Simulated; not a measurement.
# ZrO2 (P2_1/c): settings compared

The runs below take ZrO2 through band structure, with LDA, PBEsol.

Everything below comes from runs of the program. Logs are shortened: lines on timing, memory, paths and dates and some standing lists are left out, and cuts for length are marked.

**What was measured.**

“The Role of Oxygen Vacancies in Phase Transition and the Optical Absorption Properties within Nanocrystalline ZrO2”, 2024, pmc:11173411 quotes, for a bulk crystal of ZrO2: band gap 5.83 eV (direct).

How close the calculation comes is told below.

## (1) The crystal as given

Symmetry: P2_1/c, No. 14, monoclinic system. The conventional cell has a = 5.149 Å, b = 5.202 Å, c = 5.323 Å, α = 90.00°, β = 99.16°, γ = 90.00°. Around Zr (site symmetry 1) lie 7 O at 2.05 to 2.27 Å. Around O (site symmetry 1) lie 3 Zr at 2.05 to 2.16 Å. O (site symmetry 1) is surrounded by 4 Zr at 2.15 to 2.27 Å.

## (2) Band structure, LDA

input.yaml

```yaml
crystal:
  lattice:
    - [5.1487, 0.0, 0.0]
    - [0.0, 5.2023, 0.0]
    - [-0.8477618041, 0.0, 5.2551587544]
  atoms:
    - { symbol: Zr, position: [0.2762, 0.4603, 0.709] }
    - { symbol: Zr, position: [0.7238, 0.9603, 0.791] }
    - { symbol: Zr, position: [0.7238, 0.5397, 0.291] }
    - { symbol: Zr, position: [0.2762, 0.0397, 0.209] }
    - { symbol: O, position: [0.0694, 0.1685, 0.8463] }
    - { symbol: O, position: [0.9306, 0.6685, 0.6537] }
    - { symbol: O, position: [0.9306, 0.8315, 0.1537] }
    - { symbol: O, position: [0.0694, 0.3315, 0.3463] }
    - { symbol: O, position: [0.449, 0.7441, 0.9792] }
    - { symbol: O, position: [0.551, 0.2441, 0.5208] }
    - { symbol: O, position: [0.551, 0.2559, 0.0208] }
    - { symbol: O, position: [0.449, 0.7559, 0.4792] }
hamiltonian:
  xc: lda
  pseudopotentials: { kind: paw }
kpoints:
  mp_grid: { grid: [5, 5, 5] }
  band_path:
    path:
      - [[0.0, 0.0, 0.0], [0.0, 0.0, 0.5], [-0.433986103, 0.0, 0.5714582014], [-0.5, 0.0, 0.5], [-0.5, 0.5, 0.5], [-0.566013897, 0.5, 0.4285417986], [-0.5, 0.5, 0.0], [-0.5, 0.0, 0.0], [-0.566013897, 0.0, 0.4285417986]]
      - [[-0.433986103, 0.5, 0.5714582014], [0.0, 0.5, 0.5], [0.0, 0.5, 0.0]]
      - [[0.0, 0.0, 0.5], [0.0, 0.5, 0.5]]
    npoints: 10
scf:
  occupations: { method: fermi_dirac, width: 0.05 }
  n_extra_bands: 30
output:
  forces: true
  stress: true
  eigenvalues: true
  fatbands: true
```

Potentials or basis: built-in PAW.

The run is started by

```
dft run input.yaml --threads 4 --pin off --max-ram 11264MiB --backend cpu --events-out ev --progress --plain --runs-dir out
```

Output:

```text
Warning: RAYON_NUM_THREADS=4 ignored (pool sized by the plan → 4); use --threads N
scf.n_extra_bands = 30 over 48 filled bands (N_el = 96.0): the run solves 78 bands
Engine: dft, x86_64-unknown-linux-gnu
Pseudopotentials: kind: paw
Pseudopotential: Zr, paw, valence charge 12, recommended cutoff 420 eV (normal), Zr.paw
Pseudopotential: O, paw, valence charge 6, recommended cutoff 420 eV (normal), O.paw
Functional definition: SPW92
  exchange = slater_x
  correlation = pw_c
Crystal: 12 atoms, lattice volume = 140.760 Å³
Basis set: ecut = 420 eV, 2755 PW (Γ)
Bands: 78, of which v1, the nominal top of the filled ones, is band 48 counted from 1 (47 counted from 0)
Symmetry: 4 space group operations
Space group: P21/c (ITA 14), of the structure as read, at distance tolerance 5.2e-5 Å
k-points: 39 of 125
Non-local potential: Zr, projectors of the file, l = 0: 3, l = 1: 2, l = 2: 2, l = 3: 2
Non-local potential: O, projectors of the file, l = 0: 2, l = 1: 2, l = 2: 1
PAW form: soft (Blöchl's): semilocal exchange-correlation on the pseudo side does not see the compensation charge
PAW frozen core: Zr, regenerated for the run's functional, and the local potential with it (the file was generated under x = pbe(κ = 0.804, μ = 0.2195149727645171), c = pbe(β = 0.06672455060314922))
PAW frozen core: O, regenerated for the run's functional, and the local potential with it (the file was generated under x = pbe(κ = 0.804, μ = 0.2195149727645171), c = pbe(β = 0.06672455060314922))
[... 22 lines left out ...]
--- Per-component energies (eV) ---
  E_band       = -389.726105
  E_kinetic    = 2738.931304
  E_local      = -5093.098757  (includes V_loc(G=0)·N_el)
  E_nonlocal   = 717.733880
  E_hartree    = 1693.363963
  E_xc         = -1229.671577
  E_vxc        = -1518.326619  (∫ρ·V_xc dr)
  E_paw        = -12568.821573  (= ΣΔE_a)
  E_vpaw       = -621.716242  (= ΣTr[D̂ρ^β])
  E_aug_tail   = 0.020295  (compensation charges beyond the density's cutoff)
  E_ewald      = -7035.190292
  E_core_change = 2.256976  (= ΣΔE_core)
  E_smearing   = -0.000000  (= −TS)
  E_closure    = -0.000000  (closes the sum)
  Σ components = -20774.475780   (vs F -20774.475780, Δ=0.00e0)
--- Forces (eV/Å), atoms counted from 1 ---
  atom   1  Zr    -0.01429080    -0.16073010     0.00000865
  atom   2  Zr     0.01429080    -0.16073010    -0.00000865
  atom   3  Zr     0.01429080     0.16073010    -0.00000865
  atom   4  Zr    -0.01429080     0.16073010     0.00000865
  atom   5  O     -0.02860208    -0.01260428     0.03243716
  atom   6  O      0.02860208    -0.01260428    -0.03243716
  atom   7  O      0.02860208     0.01260428    -0.03243716
  atom   8  O     -0.02860208     0.01260428     0.03243716
  atom   9  O      0.09602508    -0.09526102    -0.02797736
  atom  10  O     -0.09602508    -0.09526102     0.02797736
  atom  11  O     -0.09602508     0.09526102     0.02797736
  atom  12  O      0.09602508     0.09526102    -0.02797736
  max |Σ_I F_I| component: 3.47e-18 eV/Å
--- Stress (GPa, compression-positive) ---
       -7.104652       0.000000      -1.014289
        0.000000      -6.693745       0.000000
       -1.014289       0.000000      -7.182310
  P = ⅓ Tr σ = -6.9936 GPa (-69.936 kbar)
--- Band table (eV; the first three rows and the last of 39) ---
  k-point 0: bands = ["-37.1718", "-37.1083", "-37.0998", "-37.0996", "-15.8930", "-15.8311", "-15.8227", "-15.4724", "-15.3944", "-15.3437", "-15.2803", "-15.2458", "-15.2123", "-15.1701", "-15.1322", "-15.0531", "-7.1953", "-6.1664", "-5.9955", "-5.9081", "-5.3297", "-5.2511", "-5.0355", "-4.9293", "5.0351", "5.0401", "5.5475", "5.6598", "5.6930", "6.0273", "6.9104", "7.0809", "7.3309", "7.5259", "7.5861", "7.6326", "8.2461", "8.2915", "8.3404", "8.3801", "8.5002", "8.9549", "9.0444", "9.3219", "9.5549", "9.6490", "9.9386", "10.1580", "14.0687", "14.4486", "14.7156", "14.9927", "15.0900", "15.4831", "15.5933", "15.9285", "15.9589", "16.4705", "16.5326", "16.6824", "16.8835", "17.1114", "17.5037", "18.1848", "18.2001", "18.5367", "19.3194", "19.4740", "19.9107", "21.9748", "22.2592", "22.3696", "23.1928", "23.3815", "24.2938", "24.4472", "24.6827", "24.8728"]
  k-point 1: bands = ["-37.1657", "-37.1137", "-37.1004", "-37.0999", "-15.8557", "-15.7956", "-15.7640", "-15.5181", "-15.4528", "-15.3085", "-15.2735", "-15.2701", "-15.2158", "-15.1683", "-15.1413", "-15.1161", "-7.0325", "-6.1181", "-5.9787", "-5.8868", "-5.3900", "-5.3148", "-5.1249", "-4.9727", "5.1367", "5.2280", "5.6333", "5.7755", "5.9381", "6.1645", "6.7730", "7.0307", "7.1443", "7.4178", "7.5829", "7.7596", "7.9098", "8.1613", "8.2383", "8.5145", "8.6041", "8.7606", "8.9602", "9.3223", "9.4611", "9.6048", "9.8158", "10.0005", "14.1224", "14.4581", "14.5240", "14.9734", "15.3136", "15.4854", "15.7893", "15.8768", "16.1229", "16.2701", "16.6932", "16.9163", "17.0506", "17.2784", "17.5040", "18.1596", "18.1793", "18.6135", "19.1082", "19.5161", "19.8080", "21.0938", "22.4352", "22.6918", "23.4233", "23.4418", "24.1163", "24.6978", "24.9027", "25.0065"]
  k-point 2: bands = ["-37.1495", "-37.1295", "-37.1006", "-37.1003", "-15.7508", "-15.7086", "-15.6449", "-15.5933", "-15.5612", "-15.3844", "-15.2582", "-15.2499", "-15.2374", "-15.2103", "-15.1660", "-15.1608", "-6.6139", "-6.1288", "-6.0055", "-5.9385", "-5.4144", "-5.3052", "-5.3042", "-5.1202", "5.4140", "5.6533", "5.7875", "6.0076", "6.4566", "6.4718", "6.6094", "6.6660", "6.7623", "7.3827", "7.4268", "7.5398", "7.6791", "8.0230", "8.0655", "8.5128", "8.5488", "8.7651", "8.8314", "9.2590", "9.4306", "9.4944", "9.6267", "9.7503", "14.2419", "14.3817", "14.5506", "14.7182", "15.5196", "15.5406", "16.0053", "16.0483", "16.1517", "16.1899", "16.7942", "16.9922", "17.5351", "17.6141", "17.8317", "18.0905", "18.1610", "18.6194", "18.9107", "19.4850", "19.6754", "19.9416", "22.7016", "23.0993", "23.3402", "23.8337", "23.9371", "24.4597", "25.1336", "25.3521"]
  k-point 38: bands = ["-37.1390", "-37.1285", "-37.1078", "-37.1042", "-15.8278", "-15.7940", "-15.7228", "-15.6549", "-15.4496", "-15.3468", "-15.2788", "-15.2413", "-15.1862", "-15.1670", "-15.1366", "-15.1143", "-6.5187", "-6.2780", "-6.0191", "-5.9659", "-5.4164", "-5.3762", "-5.1206", "-5.1015", "5.6102", "5.7717", "5.9814", "6.0048", "6.1482", "6.3881", "6.5478", "6.5829", "6.9961", "7.3580", "7.5019", "7.7985", "7.8612", "7.9369", "8.2866", "8.5216", "8.5836", "8.8537", "8.9386", "8.9530", "9.2166", "9.2744", "9.3902", "9.5095", "14.2108", "14.3397", "14.6143", "14.8553", "15.3196", "15.3611", "15.5268", "15.6596", "15.9118", "16.1293", "16.6979", "16.9639", "17.3009", "17.3782", "18.0242", "18.5075", "18.7012", "18.9461", "19.2663", "19.5021", "20.2169", "20.8069", "21.1498", "21.5468", "22.8091", "23.0642", "23.7506", "24.1177", "25.8019", "25.9974"]
```

Wall time 24 s (4 threads of Intel Xeon at 2.70GHz, shared host); peak memory 0.9 GiB.

What came out:

| Quantity | Value |
| --- | --- |
| Free energy | -20774.4758 eV |
| Pressure | -7.0 GPa |
| Largest force | 0.161 eV/Å |
| Band gap on the k mesh | 3.58 eV, indirect (least direct gap 3.63 eV) |
| Band gap along the path | 3.55 eV, indirect (least direct gap 3.61 eV) |

Forces on the atoms (eV/Å):
```
Zr  -0.014 -0.161  0.000
Zr   0.014 -0.161  0.000
Zr   0.014  0.161  0.000
Zr  -0.014  0.161  0.000
O   -0.029 -0.013  0.032
O    0.029 -0.013 -0.032
O    0.029  0.013 -0.032
O   -0.029  0.013  0.032
O    0.096 -0.095 -0.028
O   -0.096 -0.095  0.028
O   -0.096  0.095  0.028
O    0.096  0.095 -0.028
```

Levels at the corners of the path, in eV from the valence-band top:
```csv
point,band 46,band 47,band 48,band 49,band 50,band 51
Γ,-0.51,-0.22,0.00,3.91,4.29,4.56
Y,-0.76,-0.47,-0.47,4.16,4.16,4.46
H,-0.74,-0.63,-0.34,3.68,3.85,4.75
C,-0.95,-0.48,-0.48,3.75,3.75,4.82
E,-1.02,-0.71,-0.71,3.98,3.98,4.53
M1,-1.01,-0.69,-0.69,4.00,4.00,4.56
A,-0.94,-0.57,-0.57,4.20,4.20,4.53
X,-0.56,-0.42,-0.07,3.55,4.45,4.49
H1,-0.74,-0.63,-0.34,3.68,3.85,4.75
M,-1.01,-0.69,-0.69,4.00,4.00,4.56
D,-0.90,-0.65,-0.65,4.27,4.27,4.42
Z,-0.83,-0.43,-0.43,4.42,4.42,4.81
Y,-0.76,-0.47,-0.47,4.16,4.16,4.46
D,-0.90,-0.65,-0.65,4.27,4.27,4.42
```

Caveat: the pressure holds a Pulay correction of +0.9 GPa for the finite cutoff; the PAW data sets come from PBE, with cores solved anew for the run's functional, which leaves a small shift of forces and pressure.

(Part 1 of 2 ends here.)
